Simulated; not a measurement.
# HfB2 (P6/mmm): further runs, part 2 of 2

The steps go on from the part before.

### 5 Band structure, PBEsol, spin-orbit coupling, no magnetisation

input.yaml reads:

```yaml
crystal:
  lattice:
    - [3.14, 0.0, 0.0]
    - [-1.57, 2.7193197679, 0.0]
    - [0.0, 0.0, 3.48]
  atoms:
    - { symbol: Hf, position: [0.0, 0.0, 0.0] }
    - { symbol: B, position: [0.6666666667, 0.3333333333, 0.5] }
    - { symbol: B, position: [0.3333333333, 0.6666666667, 0.5] }
hamiltonian:
  xc: pbesol
  pseudopotentials: { kind: paw_fr }
magnetization:
  noncollinear: true
  spin_orbit: true
kpoints:
  mp_grid: { grid: [10, 10, 8] }
  band_path:
    path:
      - [[0.0, 0.0, 0.0], [0.5, 0.0, 0.0], [0.3333333333, 0.3333333333, 0.0], [0.0, 0.0, 0.0], [0.0, 0.0, 0.5], [0.5, 0.0, 0.5], [0.3333333333, 0.3333333333, 0.5], [0.0, 0.0, 0.5]]
      - [[0.5, 0.0, 0.5], [0.5, 0.0, 0.0]]
      - [[0.3333333333, 0.3333333333, 0.0], [0.3333333333, 0.3333333333, 0.5]]
    npoints: 14
scf:
  occupations: { method: fermi_dirac, width: 0.05 }
  n_extra_bands: 7
output:
  forces: true
  stress: true
  eigenvalues: true
  fatbands: false
```

Potentials or basis: built-in PAW.

Launch:

```
dft run input.yaml --threads 2 --pin off --max-ram 5632MiB --backend cpu --events-out ev --progress --plain --runs-dir out
```

Output:

```text
Warning: RAYON_NUM_THREADS=2 ignored (pool sized by the plan → 2); use --threads N
scf.n_extra_bands = 7 over 32 filled bands (N_el = 32.0): the run solves 39 bands
Engine: dft, aarch64-unknown-linux-gnu
Pseudopotentials: kind: paw_fr
Pseudopotential: Hf, paw_fr, valence charge 26, recommended cutoff 420 eV (normal), Hf.paw#standard-fr
Pseudopotential: B, paw_fr, valence charge 3, recommended cutoff 420 eV (normal), B.paw#standard-fr
Functional definition: PBEsol
  exchange = pbesol_x
  correlation = pbesol_c
non-collinear run that drives no moment, with spin-orbit: no starting moment large enough to seed its density (crystal.atoms[].spin), no starting occupations that ask for one, no magnetisation constraint and no magnetic field, so the semilocal B_xc is pinned to zero
Crystal: 3 atoms, lattice volume = 29.715 Å³
Basis set: ecut = 420 eV, 563 PW (Γ), exchange–correlation on 48×48×48 points (8 copies of the dense FFT grid, shifted against one another)
[... 46 lines left out ...]
  E_paw        = -6976.705670  (= ΣΔE_a)
  E_vpaw       = 1413.658171  (= ΣTr[D̂ρ^β])
  E_aug_tail   = -0.000008  (compensation charges beyond the density's cutoff)
  E_ewald      = -5127.002568
  E_core_change = 1.285436  (= ΣΔE_core)
  E_smearing   = -0.002523  (= −TS)
  E_closure    = -0.000000  (closes the sum)
  Σ components = -15924.815976   (vs F -15924.815976, Δ=0.00e0)
--- Forces (eV/Å), atoms counted from 1 ---
  atom   1  Hf     0.00000000     0.00000000     0.00000000
  atom   2  B      0.00000000     0.00000000     0.00000000
  atom   3  B      0.00000000    -0.00000000     0.00000000
  max |Σ_I F_I| component: 2.78e-17 eV/Å
--- Stress (GPa, compression-positive) ---
       -4.288063       0.000000       0.000000
        0.000000      -4.288063       0.000000
        0.000000       0.000000      -5.509957
  P = ⅓ Tr σ = -4.6954 GPa (-46.954 kbar)
--- Band table (eV; the first three rows and the last of 70) ---
  k-point 0: bands = ["-41.2293", "-41.2293", "-15.5088", "-15.5088", "-7.9047", "-7.9047", "-7.5264", "-7.5264", "6.6732", "6.6732", "7.8457", "7.8457", "7.8587", "7.8587", "7.8897", "7.8897", "9.5745", "9.5745", "9.5922", "9.5922", "9.5980", "9.5980", "9.6512", "9.6512", "17.3414", "17.3414", "17.4343", "17.4343", "17.5370", "17.5370", "17.6606", "17.6606", "24.2343", "24.2343", "24.4033", "24.4033", "24.9587", "24.9587", "25.2092"]
  k-point 1: bands = ["-41.2283", "-41.2283", "-15.5154", "-15.5154", "-7.9408", "-7.9408", "-7.5224", "-7.5224", "6.9216", "6.9216", "7.8462", "7.8462", "7.8576", "7.8576", "7.8893", "7.8893", "9.5747", "9.5747", "9.5894", "9.5894", "9.5994", "9.5994", "9.6505", "9.6505", "15.8943", "15.8943", "17.5962", "17.5962", "17.6975", "17.6975", "19.0241", "19.0241", "22.9386", "22.9386", "23.1283", "23.1283", "24.3597", "24.3597", "24.6849"]
  k-point 2: bands = ["-41.2257", "-41.2257", "-15.5314", "-15.5314", "-8.0257", "-8.0257", "-7.5127", "-7.5127", "7.6039", "7.6039", "7.8510", "7.8510", "7.8550", "7.8550", "7.8883", "7.8883", "9.5769", "9.5769", "9.5826", "9.5826", "9.6030", "9.6030", "9.6492", "9.6492", "14.2634", "14.2634", "18.0658", "18.0658", "18.1592", "18.1592", "20.4909", "20.4909", "21.6938", "21.6938", "21.8213", "21.8213", "23.1772", "23.1772", "23.4845"]
  k-point 69: bands = ["-41.1675", "-41.1675", "-15.7132", "-15.7132", "-8.2107", "-8.2107", "-8.0964", "-8.0964", "7.8485", "7.8485", "7.8527", "7.8527", "7.8895", "7.8895", "9.5624", "9.5624", "9.5825", "9.5825", "9.5932", "9.5932", "9.6422", "9.6422", "10.8652", "10.8652", "11.8564", "11.8564", "14.8749", "14.8749", "16.9747", "16.9747", "17.3459", "17.3459", "24.7956", "24.7956", "25.8704", "25.8704", "26.8918", "26.8918", "27.2216"]
```

bands.tsv:

```text
[... 151 lines left out ...]
```

It took 19 s on 2 threads of Arm Neoverse V2, shared host; peak memory 0.52 GiB.

Results:

```yaml
Free_energy: -15924.8160 eV
Pressure: -4.7 GPa
Band_gap_on_the_k_mesh: none (metal or under the smearing width)
```

Stress tensor (GPa, compression positive):
```
-4.29  0.00  0.00
 0.00 -4.29  0.00
 0.00  0.00 -5.51
```

Levels at the corners of the path, in eV from the Fermi level:
| point | band 28 | band 29 | band 30 | band 31 | band 32 | band 33 | band 34 | band 35 | band 36 | band 37 |
| --- | --- | --- | --- | --- | --- | --- | --- | --- | --- | --- |
| Γ | -2.85 | -2.75 | -2.75 | -2.62 | -2.62 | 3.95 | 3.95 | 4.12 | 4.12 | 4.68 |
| M | -4.04 | -3.27 | -3.27 | -2.80 | -2.80 | 2.28 | 2.28 | 2.79 | 2.79 | 5.54 |
| K | -7.64 | -2.52 | -2.52 | -2.45 | -2.45 | 1.74 | 1.74 | 1.92 | 1.92 | 3.53 |
| Γ | -2.85 | -2.75 | -2.75 | -2.62 | -2.62 | 3.95 | 3.95 | 4.12 | 4.12 | 4.68 |
| A | -1.02 | -1.01 | -1.01 | 0.31 | 0.31 | 0.40 | 0.40 | 0.92 | 0.92 | 1.25 |
| L | -4.87 | -4.62 | -4.62 | -2.57 | -2.57 | 4.15 | 4.15 | 4.19 | 4.19 | 6.27 |
| H | -5.45 | -3.24 | -3.24 | -2.85 | -2.85 | 4.49 | 4.49 | 5.46 | 5.46 | 6.96 |
| A | -1.02 | -1.01 | -1.01 | 0.31 | 0.31 | 0.40 | 0.40 | 0.92 | 0.92 | 1.25 |
| L | -4.87 | -4.62 | -4.62 | -2.57 | -2.57 | 4.15 | 4.15 | 4.19 | 4.19 | 6.27 |
| M | -4.04 | -3.27 | -3.27 | -2.80 | -2.80 | 2.28 | 2.28 | 2.79 | 2.79 | 5.54 |
| K | -7.64 | -2.52 | -2.52 | -2.45 | -2.45 | 1.74 | 1.74 | 1.92 | 1.92 | 3.53 |
| H | -5.45 | -3.24 | -3.24 | -2.85 | -2.85 | 4.49 | 4.49 | 5.46 | 5.46 | 6.96 |

Caveat: the PAW data sets come from PBE, with cores solved anew for the run's functional, which leaves a small shift of forces and pressure.
